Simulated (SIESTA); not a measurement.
The system is VO2.

```
CELL_PARAMETERS angstrom
2.51207 -1.53360 0.00000
2.51207 1.53360 0.00000
-1.55291 0.00000 4.80323
ATOMIC_POSITIONS crystal
V 0.00000 0.00000 0.00000
O 0.26167 0.26167 0.79892
O 0.73833 0.73833 0.20108
```

The cell comes from a database or a generator and needn't be the stable form of this composition.

Base run:

```yaml
Program: SIESTA 5.4.2
Functional: BLYP
Potentials_or_basis: PseudoDojo 0.4 standard (PBE files)
Basis: DZP (energy shift 0.003 Ry; two zetas on semicore shells)
Grid_cutoff: 800 Ry
Energy_shift: 0.003 Ry
k_mesh: 10 × 10 × 6
Occupations: fermi-dirac, width 0.05 eV
Spin: collinear spin, ferromagnetic start
Starting_moments: "[2.0, 0.0, 0.0] μB"
```

Its results: band gap on the k mesh none (metal or under the smearing width); pressure 1.3 GPa; net moment 1.00 μB per cell; site moments V +1.13; O -0.07 μB; largest force 0.279 eV/Å.

The run is repeated on the same cell with these changes: functional from BLYP to AM05; potentials or basis from PseudoDojo 0.4 standard (PBE files) to PseudoDojo 0.4 standard (PBEsol files). What comes out?

Band gap on the k mesh none (metal or under the smearing width); pressure -9.5 GPa; net moment 1.00 μB per cell; site moments V +1.13; O -0.07 μB; largest force 0.575 eV/Å.

Caveats: the potentials were made for another functional, which shifts forces and pressure; the basis of atomic orbitals isn't converged, which shifts pressures, moduli and gaps; semilocal functionals often make such compounds metallic where correlation or magnetic order opens a gap, which also shifts bond lengths.

Wall time of the runs with 3 atoms in the input: BLYP band structure, 3.5 min; AM05 band structure, 3.6 min. They ran on one thread of AMD EPYC 7R43 (Zen 3). Launch command of the longer: `siesta VO2.fdf > VO2.out 2>&1`. This isn't a like-for-like benchmark. The hosts were shared with other jobs.
